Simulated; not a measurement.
# CrAgS2 (R3m): notebook, part 2 of 2

The steps go on from the part before.

### 3 Band structure, PBEsol, collinear spin, ferromagnetic start

Contents of input.yaml:

```yaml
crystal:
  lattice:
    - [1.7487, 1.0096124157, 6.827]
    - [-1.7487, 1.0096124157, 6.827]
    - [0.0, -2.0192248315, 6.827]
  atoms:
    - { symbol: Ag, position: [0.844, 0.844, 0.844] }
    - { symbol: Cr, position: [0.0, 0.0, 0.0], spin: 3.0 }
    - { symbol: S, position: [0.2659, 0.2659, 0.2659] }
    - { symbol: S, position: [0.7287, 0.7287, 0.7287] }
hamiltonian:
  xc: pbesol
  pseudopotentials: { kind: paw }
magnetization:
  spin_polarized: true
kpoints:
  mp_grid: { grid: [9, 9, 9] }
  band_path:
    path:
      - [[0.0, 0.0, 0.0], [0.5, 0.0, 0.0], [0.5, 0.1812466927, -0.1812466927]]
      - [[0.8187533073, 0.5, 0.1812466927], [0.5, 0.5, 0.5], [0.0, 0.0, 0.0], [0.3406233464, 0.0, -0.3406233464]]
      - [[0.6593766536, 0.3406233464, 0.0], [0.5, 0.5, 0.0], [0.6593766536, 0.6593766536, 0.1812466927], [0.5, 0.5, 0.5]]
      - [[0.5, 0.0, 0.0], [0.8187533073, 0.3406233464, 0.3406233464]]
    npoints: 14
scf:
  occupations: { method: fermi_dirac, width: 0.05 }
  n_extra_bands: 10
output:
  forces: true
  stress: true
  eigenvalues: true
  fatbands: true
```

Potentials or basis: built-in PAW.

Run with:

```sh
$ dft run input.yaml --threads 2 --pin off --max-ram 5632MiB --backend cpu --events-out ev --progress --plain --runs-dir out
```

Output:

```text
Warning: RAYON_NUM_THREADS=2 ignored (pool sized by the plan → 2); use --threads N
basis.fft_grid_basis auto: the FFT boxes are laid along the combinations [[1, 0, -1], [0, 1, -1], [0, 0, 1]] of the cell's own vectors, 3.497, 3.497 and 7.119 Å long. The dense box has 24×24×48 points. Along the cell's own vectors, as sized, it would have 48×48×48, 4.00 times as many. Of the 6 symmetry operations that the crystal satisfies within crystal.symmetry.tolerance (time reversal apart; of a slab, those that keep its plane) the dense box along the cell's own vectors carries 6, and the one as laid loses 4 of those. basis.fft_grid_basis: typed keeps the cell's own vectors: state it where this run's energies or levels are differenced outside the engine with another run's, or held beside a run that keeps those vectors.
[... 90 lines left out ...]
  k-point 1 ↑: bands = ["-81.0547", "-62.2261", "-44.6457", "-44.5464", "-44.5455", "-33.7132", "-33.6814", "-33.6789", "-3.8570", "-2.5051", "3.8476", "5.4632", "5.9854", "6.0860", "6.2198", "6.4228", "6.6128", "6.8514", "8.4819", "8.6790", "8.8849", "9.2179", "9.6880", "10.1125", "11.7892", "12.2595", "12.7064", "16.2765", "17.7591", "18.1785", "18.6339", "18.8798", "20.1501"]
  k-point 2 ↑: bands = ["-81.0546", "-62.2256", "-44.6453", "-44.5496", "-44.5464", "-33.7119", "-33.6898", "-33.6810", "-3.4931", "-2.3917", "4.2293", "5.3906", "5.5738", "5.9751", "6.0360", "6.4911", "6.5360", "6.9833", "7.5500", "8.4010", "8.8662", "9.3553", "9.7032", "10.1392", "11.1800", "12.0784", "13.4954", "16.3331", "17.2016", "18.2451", "18.7640", "19.5320", "19.8412"]
  k-point 84 ↓: bands = ["-81.0525", "-59.3187", "-44.6373", "-44.5468", "-44.5458", "-30.8887", "-30.7980", "-30.7950", "-3.6500", "-2.7323", "4.5549", "5.7881", "6.0430", "6.1794", "6.3945", "6.4689", "6.6731", "7.8534", "7.9429", "8.9037", "9.3153", "11.5373", "11.7916", "12.2970", "12.9631", "13.6238", "14.4183", "16.1281", "17.1493", "18.5319", "19.2575", "19.5439", "20.5838"]
```

It took 53 s on 2 threads of Arm Neoverse V1, shared host; peak memory 0.57 GiB.

Results:

```
Free energy             : -12643.0542 eV
Pressure                : -3.7 GPa
Largest force           : 0.574 eV/Å
Band gap on the k mesh  : 0.63 eV, indirect (least direct gap 0.78 eV)
Band gap along the path : 0.60 eV, indirect (least direct gap 0.78 eV)
Net moment              : 3.00 μB per cell
Absolute moment         : 3.26 μB per cell
Site moments            : Ag +0.01; Cr +2.66; S -0.02, -0.06 μB
```

Forces in eV/Å, atoms in the order of the input:
```
Ag   0.000  0.000  0.424
Cr   0.000  0.000 -0.086
S    0.000  0.000  0.237
S    0.000  0.000 -0.574
```

Levels at the corners of the path, in eV from the valence-band top:
Spin up:
```tsv
point	band 22	band 23	band 24	band 25	band 26	band 27
Γ	-1.15	-0.19	-0.19	1.93	2.20	2.20
L	-1.26	-0.75	-0.54	1.47	1.82	3.87
B1	-1.04	-0.46	-0.39	1.18	1.69	3.89
B	-1.04	-0.46	-0.39	1.18	1.69	3.89
Z	-0.56	-0.56	-0.44	2.42	2.42	3.70
Γ	-1.15	-0.19	-0.19	1.93	2.20	2.20
X	-1.05	-0.45	-0.37	1.14	1.68	3.88
Q	-1.05	-0.45	-0.37	1.14	1.68	3.88
F	-1.16	-0.75	-0.58	2.10	2.31	2.61
P1	-1.20	-0.74	-0.56	1.77	2.19	2.83
Z	-0.56	-0.56	-0.44	2.42	2.42	3.70
L	-1.26	-0.75	-0.54	1.47	1.82	3.87
P	-1.20	-0.74	-0.56	1.77	2.19	2.83
```
Spin down:
```
point  band 17  band 18  band 19  band 20  band 21  band 22  band 23  band 24  band 25  band 26
    Γ    -2.68    -2.68    -1.41    -0.19    -0.19     1.02     1.31     1.31     2.53     3.36
    L    -3.18    -2.66    -2.49    -1.80    -1.44     0.87     2.20     2.35     2.96     3.15
   B1    -3.48    -2.97    -2.66    -1.79    -1.57     1.70     2.01     2.24     2.49     3.07
    B    -3.48    -2.97    -2.66    -1.79    -1.57     1.70     2.01     2.24     2.49     3.07
    Z    -3.57    -2.37    -2.37    -0.57    -0.57     1.32     1.32     1.96     3.56     3.56
    Γ    -2.68    -2.68    -1.41    -0.19    -0.19     1.02     1.31     1.31     2.53     3.36
    X    -3.50    -2.86    -2.76    -1.77    -1.60     1.70     2.06     2.21     2.46     3.06
    Q    -3.50    -2.86    -2.76    -1.77    -1.60     1.70     2.06     2.21     2.46     3.06
    F    -3.17    -2.23    -2.18    -1.93    -1.59     0.60     2.24     2.39     3.06     3.36
   P1    -3.17    -2.37    -2.15    -1.78    -1.66     0.65     2.24     2.35     2.98     3.38
    Z    -3.57    -2.37    -2.37    -0.57    -0.57     1.32     1.32     1.96     3.56     3.56
    L    -3.18    -2.66    -2.49    -1.80    -1.44     0.87     2.20     2.35     2.96     3.15
    P    -3.17    -2.37    -2.15    -1.78    -1.66     0.65     2.24     2.35     2.98     3.38
```

Caveat: a cell with one magnetic atom can't hold antiferromagnetic order, which such compounds often take; the PAW data sets come from PBE, with cores solved anew for the run's functional, which leaves a small shift of forces and pressure.

### 4 Band structure, LDA, non-collinear spin, ferromagnetic start, spin-orbit coupling

Changes to input.yaml since step 3:

```diff
@@ -7,3 +7,3 @@
     - { symbol: Ag, position: [0.844, 0.844, 0.844] }
-    - { symbol: Cr, position: [0.0, 0.0, 0.0], spin: 3.0 }
+    - { symbol: Cr, position: [0.0, 0.0, 0.0], spin: 3.0, spin_axis: [1.732, 1.732, 1.732] }
     - { symbol: S, position: [0.2659, 0.2659, 0.2659] }
@@ -11,8 +11,9 @@
 hamiltonian:
-  xc: pbesol
-  pseudopotentials: { kind: paw }
+  xc: lda
+  pseudopotentials: { kind: paw_fr }
 magnetization:
-  spin_polarized: true
+  noncollinear: true
+  spin_orbit: true
 kpoints:
-  mp_grid: { grid: [9, 9, 9] }
+  mp_grid: { grid: [7, 7, 7] }
   band_path:
```

Run with:

```sh
$ dft run input.yaml --threads 2 --pin off --max-ram 5632MiB --backend cpu --events-out ev --progress --plain --runs-dir out
```

Run time: 9.9 min. Hardware: 2 threads of Arm Neoverse V1, shared host; peak memory 2.1 GiB.

It converged, with:

- Free energy: -12524.1419 eV
- Pressure: -7.1 GPa
- Largest force: 0.632 eV/Å
- Band gap on the k mesh: 0.41 eV, indirect (least direct gap 0.72 eV)
- Band gap along the path: 0.38 eV, indirect (least direct gap 0.67 eV)
- Net moment: 3.00 μB per cell
- Absolute moment: 3.21 μB per cell

Forces on the atoms (eV/Å):
```
Ag   0.000  0.000  0.436
Cr   0.000  0.000 -0.077
S    0.000  0.000  0.272
S    0.000  0.000 -0.632
```

Stress tensor (GPa, compression positive):
```
-6.44  0.00  0.00
 0.00 -6.44  0.00
 0.00  0.00 -8.45
```

Levels at the corners of the path, in eV from the valence-band top:
| point | band 41 | band 42 | band 43 | band 44 | band 45 | band 46 | band 47 | band 48 | band 49 | band 50 |
| --- | --- | --- | --- | --- | --- | --- | --- | --- | --- | --- |
| Γ | -1.11 | -0.28 | -0.28 | -0.19 | -0.19 | 0.79 | 1.06 | 1.06 | 1.83 | 2.11 |
| L | -1.57 | -1.46 | -1.25 | -0.70 | -0.47 | 0.64 | 1.34 | 1.72 | 1.94 | 2.08 |
| B1 | -1.83 | -1.59 | -0.97 | -0.41 | -0.35 | 1.07 | 1.42 | 1.58 | 1.76 | 1.99 |
| B | -1.85 | -1.61 | -0.97 | -0.42 | -0.35 | 1.07 | 1.42 | 1.58 | 1.76 | 1.98 |
| Z | -0.64 | -0.64 | -0.57 | -0.57 | -0.40 | 1.08 | 1.08 | 1.69 | 2.32 | 2.32 |
| Γ | -1.11 | -0.28 | -0.28 | -0.19 | -0.19 | 0.79 | 1.06 | 1.06 | 1.83 | 2.11 |
| X | -1.82 | -1.64 | -0.98 | -0.41 | -0.33 | 1.03 | 1.42 | 1.57 | 1.82 | 1.96 |
| Q | -1.81 | -1.64 | -0.98 | -0.41 | -0.33 | 1.03 | 1.42 | 1.57 | 1.82 | 1.96 |
| F | -1.79 | -1.63 | -1.17 | -0.69 | -0.52 | 0.39 | 1.94 | 1.99 | 2.10 | 2.21 |
| P1 | -1.80 | -1.72 | -1.21 | -0.69 | -0.50 | 0.43 | 1.65 | 1.96 | 2.07 | 2.09 |
| Z | -0.64 | -0.64 | -0.57 | -0.57 | -0.40 | 1.08 | 1.08 | 1.69 | 2.32 | 2.32 |
| L | -1.57 | -1.46 | -1.25 | -0.70 | -0.47 | 0.64 | 1.34 | 1.72 | 1.94 | 2.08 |
| P | -1.81 | -1.67 | -1.20 | -0.69 | -0.50 | 0.44 | 1.64 | 1.96 | 2.07 | 2.09 |

Moments on the atoms (μB; x, y, z):
```
Ag  0.01 0.01 0.00
Cr  1.83 1.83 0.01
S   0.04 0.04 0.00
S   0.03 0.03 0.00
```

Caveat: a cell with one magnetic atom can't hold antiferromagnetic order, which such compounds often take; the PAW data sets come from PBE, with cores solved anew for the run's functional, which leaves a small shift of forces and pressure; the thresholds are loose for stress. A hybrid or GW would open this gap; LDA tends to underestimate it.
